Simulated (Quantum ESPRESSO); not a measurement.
SiTe2:

```
CELL_PARAMETERS angstrom
3.80047 0.00000 0.00000
-1.90024 3.29130 0.00000
0.00000 0.00000 7.07909
ATOMIC_POSITIONS crystal
Te 0.66667 0.33333 0.22659
Te 0.33333 0.66667 0.77341
Si 0.00000 0.00000 0.00000
```

The cell comes from a database or a generator and needn't be the stable form of this composition.

* Program: Quantum ESPRESSO 7.5
* Task: relaxation of cell and atoms
* Functional: PBEsol
* Dispersion: D4
* Potentials or basis: GBRV 1.5 PBEsol
* Cutoff: 612 eV
* Density cutoff: 4898 eV
* k mesh: 8 × 8 × 4
* Occupations: fermi-dirac, width 0.05 eV
* Spin: no spin polarisation

At the start: pressure -2.7 GPa; volume 29.52 Å³/atom.

Question: How do energy, volume and symmetry change on relaxing?

Answer: Over 12 steps the energy falls by 42.1 meV/atom and the volume is 25.33 Å³/atom (-14.2 %); space group P-3m1 (No. 164, to 0.05 Å).

Step by step:
| step | energy change (eV) | largest force (eV/Å) | pressure (GPa) | volume (Å³) |
| --- | --- | --- | --- | --- |
| 1 | 0.0000 | 0.1191 | -2.66 | 88.55 |
| 2 | -0.0115 | 0.1447 | -2.35 | 87.93 |
| 3 | -0.0565 | 0.3206 | 0.47 | 82.93 |
| 4 | -0.0592 | 0.2659 | 0.21 | 83.09 |
| 5 | -0.0674 | 0.0312 | -0.49 | 82.87 |
| 6 | -0.0698 | 0.0213 | -0.56 | 82.44 |
| 7 | -0.0774 | 0.0877 | -0.60 | 81.03 |
| 8 | -0.0875 | 0.2863 | -0.23 | 76.48 |
| 9 | -0.0969 | 0.2562 | -0.47 | 77.21 |
| 10 | -0.1197 | 0.0156 | -0.61 | 77.93 |
| 11 | -0.1258 | 0.0606 | -0.18 | 75.83 |
| 12 | -0.1262 | 0.0137 | -0.08 | 75.98 |

Final structure:
```yaml
crystal:
  lattice:
    - [3.71519, 0.00000, 0.00000]
    - [-1.85760, 3.21745, 0.00000]
    - [0.00000, 0.00000, 6.35645]
  atoms:
    - { symbol: Te, position: [0.66667, 0.33333, 0.25766] }
    - { symbol: Te, position: [0.33333, 0.66667, 0.74234] }
    - { symbol: Si, position: [0.00000, 0.00000, 0.00000] }
```

Timing: the PBEsol+D4 cell relaxation behind this (3 atoms in its input) took 3.6 min (wall time) on 2 MPI ranks of Arm Neoverse V1. The host was shared, so the time is rough.
